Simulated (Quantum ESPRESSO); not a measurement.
CuO (Tenorite) under changes of volume

One of the cells (10.135 Å³/atom); the others are scaled copies at fixed shape and fractional positions:

```
Cu O
1.0
     2.34185   -1.71130    0.00000
     2.34185    1.71130    0.00000
    -0.85003    0.00000    5.05787
Cu O
2 2
Direct
  0.50000 0.00000 0.50000
  0.00000 0.50000 0.00000
  0.41840 0.58160 0.75000
  0.58160 0.41840 0.25000
```

* Program: Quantum ESPRESSO 7.5
* Functional: PBE
* Potentials or basis: SSSP 1.3 efficiency PBE
* Cutoff: 748 eV
* Density cutoff: 5987 eV
* k mesh: 10 × 10 × 5
* Occupations: fermi-dirac, width 0.05 eV
* Spin: no spin polarisation

```tsv
volume (Å³/atom)	energy over the lowest point (meV/atom)	pressure (GPa)	largest force (eV/Å)
9.527	52.64	18.9	0.033
9.730	?	?	?
9.932	15.97	9.4	0.184
10.135	6.00	5.4	0.251
10.338	0.86	1.9	0.312
10.540	0.00	-1.3	0.367
10.743	3.01	-4.2	0.419
```

What does the run at 9.730 Å³/atom give?

Energy over the lowest point 31.30 meV/atom; pressure 13.9 GPa; largest force 0.112 eV/Å.

Worked out: A Birch-Murnaghan fit of order 3 (a polynomial in V^(-2/3)) to the other rows has its minimum at 10.48 Å³/atom with B0 = V·E''(V) = 162 GPa and B' = 4.8 at fixed shape and positions, which overstates the stiffness. It gives 31.25 meV/atom at 9.730 Å³/atom, against the run's 31.30, and -dE/dV = 14.4 GPa, against 13.9.

Energies are extrapolated to zero smearing.

Caveats: the run has no spin polarisation.

Cost: 7 timed runs behind this (PBE single point; inputs of 4 atoms) took 51 to 68 s of wall time each (median 53 s), on 2 MPI ranks of Arm Neoverse V1. Launch command: `OMP_NUM_THREADS=1 mpirun -n 2 pw.x -nk 2 -in pw.in > pw.out`. The hosts were shared with other jobs, which can slow a run.
